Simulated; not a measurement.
Crystal: Mn3Si.

```
CELL_PARAMETERS angstrom
0.00000 2.86100 2.86100
2.86100 0.00000 2.86100
2.86100 2.86100 0.00000
ATOMIC_POSITIONS crystal
Mn 0.75000 0.75000 0.75000
Mn 0.25000 0.25000 0.25000
Mn 0.50000 0.50000 0.50000
Si 0.00000 0.00000 0.00000
```

Program: an electronic-structure code. Alike in all runs: potentials or basis built-in PAW; spin collinear, ferromagnetic start; cell as given; smearing fermi-dirac 0.05 eV.

Order these runs on this cell by their pressure, lowest first.
A. level PBE0; k mesh 5 × 5 × 5; cutoff (eV) 420; mesh quality coarse
B. level PBE; fixed moment (μB) 15.0; k mesh 7 × 7 × 7; cutoff (eV) 420; mesh quality not flagged
C. level PBEsol; k mesh 5 × 5 × 5; cutoff (eV) 420; mesh quality coarse
D. level r2SCAN0; k mesh 5 × 5 × 5; cutoff (eV) 500; mesh quality coarse
E. level PBE; fixed moment (μB) 24.0; k mesh 7 × 7 × 7; cutoff (eV) 420; mesh quality not flagged

C (-16.0 GPa), A (-13.7 GPa), D (23.8 GPa), B (95.5 GPa), E (249.2 GPa).

Caveats: some runs use coarse meshes; the thresholds are loose for stress (some runs); the PAW data sets come from PBE, with cores solved anew for the run's functional, which leaves a small shift of forces and pressure (some runs); the density of states is complete only up to the lowest level of the last band computed (some runs); the magnetic or orbital state may not be the lowest (some runs); the pressure on the cell as given is tens of GPa (some runs); the total moment is fixed, so each spin has its own Fermi level (some runs); the starting moments weren't kept (some runs).

Timing: 5 timed runs behind this (inputs of 4 atoms) took 3.9 s to 3.8 min of wall time each (median 6.4 s), on 2 threads of Arm Neoverse V1. Launch command: `dft run input.yaml --threads 2 --pin off --max-ram 5632MiB --backend cpu --events-out ev --progress --plain --runs-dir out`. The hosts were shared, and the program was a development build.
